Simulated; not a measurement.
Take a crystal in which B has been replaced by Tl on all its sites, with the cell rescaled by a rough guess (in some cases also distorted within its space group) and nothing relaxed:

```
CELL_PARAMETERS angstrom
0.00000 3.06251 3.06251
3.06251 0.00000 3.06251
3.06251 3.06251 0.00000
ATOMIC_POSITIONS crystal
Na 0.00000 0.00000 0.00000
Tl 0.50000 0.50000 0.50000
```

The calculation used DFT PBEsol, scalar-relativistic, plane waves, PAW.

Plane waves to 420 eV, a k mesh through Γ of 12×12×12 on the computed 2-atom cell and Gaussian smearing (0.10 eV); no spin polarisation.

(1) Will this cell want to expand or contract, and how hard?

(2) Is it a metal on this mesh?

(3) What is its energy against the elements in their standard states?

Spin-orbit coupling is left out, which matters for the bands of heavy elements.

Results:

(1) The pressure is 1.3 GPa (positive in compression), so the cell would expand.

(2) Yes, a band crosses the Fermi level.

(3) +0.098 eV/atom at this unrelaxed geometry, with the elements in the same functional.

Timing: 3 timed runs behind this took 1.1 to 6.1 s of wall time each, on 1 to 4 threads (processor not recorded). Of these: PBEsol single point, 6.1 s on one thread. The program was a development build.
